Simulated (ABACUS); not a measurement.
Crystal: HoBi.

```
Bi Ho
1.0
     0.00000    3.11400    3.11400
     3.11400    0.00000    3.11400
     3.11400    3.11400    0.00000
Bi Ho
1 1
Direct
  0.50000 0.50000 0.50000
  0.00000 0.00000 0.00000
```

```yaml
Program: ABACUS 3.10.1
Task: single point
Functional: PBE
Potentials_or_basis: PseudoDojo NC SR 0.4.1 PBE standard, lanthanides 3+ (f in core)
Cutoff: 898 eV
Density_cutoff: 3592 eV
Basis: plane waves
k_mesh: 7 × 7 × 7
Occupations: fermi-dirac, width 0.05 eV
Spin: collinear spin, ferromagnetic start
Starting_moments: "[1.0, 1.0] μB"
```

On this cell: largest force zero by symmetry; net moment 0.00 μB per cell; band gap on the k mesh none (metal or under the smearing width).

The same run follows on a disturbed copy (atoms moved at random, drawn with an rms of 0.05 Å):

```
Bi Ho
1.0
     0.00000    3.11400    3.11400
     3.11400    0.00000    3.11400
     3.11400    3.11400    0.00000
Bi Ho
1 1
Direct
  0.50633 0.48878 0.50277
  0.99694 0.00010 0.98965
```

Problem. What does the disturbed cell give?

Solution. The energy (extrapolated to zero smearing) moves by +6.1 meV/atom; largest force 0.353 eV/Å; net moment 0.00 μB per cell; band gap on the k mesh none (metal or under the smearing width).

Forces in eV/Å, atoms in the order of the input:
```
Bi  -0.027 -0.350  0.030
Ho   0.027  0.350 -0.030
```

Caveats: the magnetic or orbital state may not be the lowest; all typed moments are zero, and the program then starts from 1 μB on every atom; spin-orbit coupling is left out, which moves the levels of the heavy elements; the 4f electrons are frozen in the core as for a trivalent ion, so they carry no moment and show no levels.

Of two timed runs behind this (PBE single point; inputs of 2 atoms), the shorter took 14 s of wall time and the longer 2 min, on 4 MPI ranks of Intel Xeon Platinum 8488C (Sapphire Rapids). Launch command: `OMP_NUM_THREADS=1 mpirun -np 4 abacus > log`. The hosts were shared with other jobs, which can slow a run.
